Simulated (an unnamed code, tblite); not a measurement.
# CsGeBr3 with GFN2-xTB from a Python script

These are simulated results from tblite 0.8.0, not measurements. The cell began as a database structure and was relaxed with r2SCAN in plane waves (unnamed code). It may be hypothetical. All runs are without spin polarisation.

Space group R3m (No. 160), trigonal; conventional cell a = 7.958 Å, c = 10.176 Å, 37.20 Å³ an atom. Around Cs lie 12 Br at 3.98–4.14 Å; around Ge lie 6 Br at 2.53–3.20 Å; around Br lie 2 Ge at 2.53–3.20 Å and 4 Cs at 3.98–4.14 Å.

tblite solves periodic systems at the zone centre alone, so the script builds a cluster of 2×2×1 conventional cells (60 atoms), which folds in a coarse mesh of k points.

The script, run.py:

```python
import json
from ase import Atoms
from ase.build import make_supercell
from ase.units import Bohr, GPa, Hartree
from tblite.interface import Calculator

atoms = Atoms(['Cs', 'Ge', 'Br', 'Br', 'Br'],
              cell=[[3.97888681, 2.29721137, 3.39194512], [-3.97888681, 2.29721137, 3.39194512], [0.0, -4.59442274, 3.39194512]],
              scaled_positions=[[0.001101945, 0.001101945, 0.001101945], [0.474810553, 0.474810553, 0.474810553], [0.031834738, 0.505126382, 0.505126382], [0.505126382, 0.505126382, 0.031834738], [0.505126382, 0.031834738, 0.505126382]],
              pbc=True)
cluster = make_supercell(atoms, [[2, -2, 0], [0, 2, -2], [1, 1, 1]])
calc = Calculator('GFN2-xTB', cluster.numbers, cluster.positions / Bohr, lattice=cluster.cell[:] / Bohr, periodic=cluster.pbc)
calc.set('temperature', 0.02 / Hartree)
calc.set('max-iter', 150)
res = calc.singlepoint()
levels = res.get('orbital-energies') * Hartree
nv = round(res.get('orbital-occupations').sum() / 2)
cells = len(cluster) // len(atoms)
out = {'energy_per_cell': res.get('energy') * Hartree / cells, 'homo': levels[nv - 1], 'lumo': levels[nv],
       'stress': (-res.get('virial') * Hartree / cluster.get_volume() / GPa).tolist(), 'charges': res.get('charges')[:len(atoms)].tolist(), 'electrons': 2 * nv / cells}
json.dump(out, open('results.json', 'w'))
for key, value in out.items():
    print(key, value)
```

Command: `python run.py`.

What it printed:

```
------------------------------------------------------------
  cycle        total energy    energy error   density error
------------------------------------------------------------
      1     -174.2433455767  -1.7431151E+02   3.4380355E-01
      2     -172.8410679689   1.4022776E+00   2.3592857E-01
      3     -172.6264883895   2.1457958E-01   2.4177035E-01
      4     -176.0148590583  -3.3883707E+00   7.4629277E-02
      5     -176.4931502612  -4.7829120E-01   5.7915483E-02
      6     -176.4941434591  -9.9319787E-04   5.3506559E-02
      7     -176.1697466497   3.2439681E-01   7.3879970E-02
      8     -176.0562141709   1.1353248E-01   8.2586097E-02
      9     -176.4528819301  -3.9666776E-01   5.1425691E-02
     10     -176.5431404900  -9.0258560E-02   2.0525149E-02
     11     -176.5582887633  -1.5148273E-02   1.7551636E-02
     12     -176.5584744292  -1.8566586E-04   9.5618758E-03
     13     -176.5590545809  -5.8015168E-04   5.8744379E-03
     14     -176.5607441165  -1.6895356E-03   4.0235575E-03
     15     -176.5614175195  -6.7340301E-04   2.5961268E-03
     16     -176.5615558720  -1.3835244E-04   1.1789525E-03
     17     -176.5616041695  -4.8297536E-05   5.9345069E-04
     18     -176.5616020979   2.0715849E-06   3.6856775E-04
     19     -176.5616023524  -2.5452962E-07   3.2748120E-04
     20     -176.5616043761  -2.0236972E-06   2.7686937E-04
     21     -176.5616081344  -3.7583061E-06   1.7869554E-04
     22     -176.5616101581  -2.0237026E-06   8.7799642E-05
     23     -176.5616102699  -1.1178287E-07   7.8228172E-05
     24     -176.5616099401   3.2984445E-07   1.0481039E-04
     25     -176.5616095389   4.0120460E-07   1.2949899E-04
     26     -176.5616102672  -7.2830352E-07   7.8258252E-05
     27     -176.5616105343  -2.6716222E-07   4.7127861E-05
     28     -176.5616105298   4.5089905E-09   4.7759407E-05
     29     -176.5616106177  -8.7889589E-08   3.2646745E-05
     30     -176.5616106290  -1.1319770E-08   2.8337412E-05
     31     -176.5616106687  -3.9633818E-08   1.0775278E-05
------------------------------------------------------------

energy_per_cell -400.3738454157853
homo -11.050107136378188
lumo -7.239280369332082
stress [[0.5372405143468363, -2.3140366236521828e-05, 2.019370737362348e-05], [-2.3140366236460892e-05, 0.5372160768032365, -9.05461586092536e-06], [2.0193707373649447e-05, -9.054615860958434e-06, -0.1004579327837944]]
charges [0.4872418642200725, 0.5130223104616869, -0.3334191841096993, -0.3334231123965761, -0.3334181222974198]
electrons 26.0
```

The cycle table is in hartree for the whole cluster, and the lines after it are in eV (the energy for one cell). The printed stress is in GPa and positive in compression, and the pressure is its mean diagonal.

GFN2-xTB gives a gap of 3.81 eV. On the same cell, plane-wave PBE (unnamed code, 4×4×4 k points and the special points) gives a gap of 1.37 eV and r2SCAN a gap of 1.66 eV; on shared hosts these took about 8.9 and 22 core-seconds on the 5-atom cell. Spin-orbit coupling, left out in all these runs, can cut or reorder the gap by tenths of an eV, up to about 1 eV with Pb or Bi. xTB was fitted to molecules, so gaps, charges and pressures of solids can be far off, and the gap also depends on the size of the cluster.

The same script was run on cells scaled at fixed shape and fractional coordinates:

```
volume (Å³/atom)  energy (meV/atom)  pressure (GPa, positive in compression)  gap (eV)
           32.74               28.6                                     2.21      3.59
           34.97                7.9                                     0.87      3.73
           37.20                0.0                                     0.32      3.81
           39.44                5.2                                    -0.94      3.83
           41.67                9.7                                    -1.65      3.81
```

The pressure crosses zero near 37.8 Å³/atom, but the curve is too rough for a fit.

xTB was fitted mostly to molecules, and a small cluster samples few k points, so gaps, pressures and kinks along a curve can be far from a solid's.

The runs are scalar-relativistic, without spin-orbit coupling.
